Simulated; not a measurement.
Input and command of a calculation (plane waves; scalar-relativistic PAW potentials unless the input names others):

```yaml
crystal:
  lattice:
    - [0.0, 3.098414673, 3.098414673]
    - [3.098414673, 0.0, 3.098414673]
    - [3.098414673, 3.098414673, 0.0]
  atoms:
    - { symbol: Cd, position: [0.0, 0.0, 0.0] }
    - { symbol: Se, position: [0.75, 0.75, 0.75] }
basis:
  ecutwfc: 420
kpoints:
  mp_grid: { grid: [10, 10, 10] }
hamiltonian:
  xc: pbe
  hubbard: { sites: [{ species: Cd, l: f, u_eff: 4.0 }] }
scf:
  occupations: { method: gaussian, width: 0.02 }
  max_iter: 75
output:
  forces: true
  eigenvalues: true
  stress: true
```

```bash
dft run input.yaml --threads 1 --pin off --max-ram 2560MiB --backend cpu --events-out ev --progress --plain --runs-dir out
```

**Question.** What is wrong with this input?

**Answer.** The program refuses it, because of a U on a shell that isn't there (hamiltonian.hubbard: not typed → {"sites": [{"species": "Cd", "l": "f", "u_eff": 4.0}]}). Without that key it is accepted.

Abridged log:
```
Error: inconsistent input (hamiltonian.hubbard.sites[].l, hamiltonian.hubbard.sites[].shell): the file of Cd doesn't list 4f, and it can't be added: PBE doesn't bind the shell 4f of the free atom, whose level lies at +1.10 eV. Type an atom or ion with it (hamiltonian.pseudopotentials.projection_atoms), take another file or name another shell
```